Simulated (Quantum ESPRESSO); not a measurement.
CaHBr under changes of volume

One of the cells (19.625 Å³/atom); the others are scaled copies at fixed shape and fractional positions:

```
Br Ca H
1.0
     3.85800    0.00000    0.00000
     0.00000    3.85800    0.00000
     0.00000    0.00000    7.91100
Br Ca H
2 2 2
Direct
  0.50000 0.00000 0.33000
  0.00000 0.50000 0.67000
  0.50000 0.00000 0.86000
  0.00000 0.50000 0.14000
  0.50000 0.50000 0.00000
  0.00000 0.00000 0.00000
```

- Program: Quantum ESPRESSO 7.5
- Functional: LDA
- Potentials or basis: GBRV 1.5 LDA
- Cutoff: 612 eV
- Density cutoff: 4898 eV
- k mesh: 7 × 7 × 4
- Occupations: fermi-dirac, width 0.05 eV
- Spin: no spin polarisation

| volume (Å³/atom) | energy over the lowest point (meV/atom) | pressure (GPa) | gap on the mesh (eV) |
| --- | --- | --- | --- |
| 18.447 | 0.00 | -0.2 | 3.57 |
| 18.840 | 1.57 | -1.1 | 3.57 |
| 19.232 | 5.23 | -1.9 | 3.56 |
| 19.625 | 10.77 | -2.7 | 3.55 |
| 20.017 | ? | ? | ? |
| 20.410 | 26.71 | -3.9 | 3.53 |
| 20.802 | 36.79 | -4.4 | 3.52 |

Q: What does the run at 20.017 Å³/atom give?

A: Energy over the lowest point 17.99 meV/atom; pressure -3.3 GPa; gap on the mesh 3.54 eV.

Worked out: A Birch-Murnaghan fit of order 3 (a polynomial in V^(-2/3)) to the other rows has its minimum at 18.37 Å³/atom, just outside them, with B0 = V·E''(V) = 45 GPa and B' = 4.0 at fixed shape and positions, which overstates the stiffness. It gives 17.97 meV/atom at 20.017 Å³/atom, against the run's 17.99, and -dE/dV = -3.3 GPa, against -3.3. A straight line through the other rows of the gap, of slope -0.446 eV per unit of ln V, gives 3.54 eV, against the run's 3.54.

Energies are extrapolated to zero smearing.

Caveats: an odd mesh through Γ misses points on the zone boundary, where band edges often lie. Spin-orbit coupling on Br is left out.

Time and hardware: 7 timed runs behind this (LDA single point; inputs of 6 atoms) took 16 to 19 s of wall time each (median 17 s), on 2 MPI ranks of AMD EPYC 9R45 (Zen 5). Launch command: `OMP_NUM_THREADS=1 mpirun -n 2 pw.x -nk 2 -in pw.in > pw.out`. The hosts were shared with other jobs, which can slow a run.
